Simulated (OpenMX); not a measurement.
TiS2:

```
CELL_PARAMETERS angstrom
3.41200 0.00000 0.00000
-1.70600 2.95488 0.00000
0.00000 0.00000 5.69500
ATOMIC_POSITIONS crystal
Ti 0.00000 0.00000 0.00000
S 0.66667 0.33333 0.75000
S 0.33333 0.66667 0.25000
```

Base run:

- Program: OpenMX 3.8.5
- Functional: PBE
- Potentials or basis: OpenMX 2013 PBE set, Ti7.0-s2p2d1, S7.0-s2p2d1, grid cutoff 400 Ry
- k mesh: 9 × 9 × 5
- Occupations: fermi-dirac, width 0.05 eV
- Spin: no spin polarisation

Its results: pressure 0.0 GPa; largest force 0.143 eV/Å.

Question: The run is repeated on the same cell with these changes: functional from PBE to LDA; potentials or basis from OpenMX 2013 PBE set, Ti7.0-s2p2d1, S7.0-s2p2d1, grid cutoff 400 Ry to OpenMX 2013 LDA set, Ti7.0-s3p2d2, S7.0-s2p2d1f1, grid cutoff 400 Ry. What comes out?

Answer: Pressure -5.9 GPa; largest force 0.244 eV/Å.

Caveats: the basis of atomic orbitals isn't converged, which shifts pressures, moduli and gaps; the transition metal has a single d function, too few for pressures, volumes and moments (some runs).

Wall time of the runs with 3 atoms in the input: PBE band structure, 66 s on one thread of Arm Neoverse V2; LDA band structure, 4.2 min on one thread of Intel Xeon Platinum 8488C (Sapphire Rapids). Launch command: `openmx TiS2.dat -nt 1 > TiS2.std`. This isn't a like-for-like benchmark. The hosts were shared with other jobs.
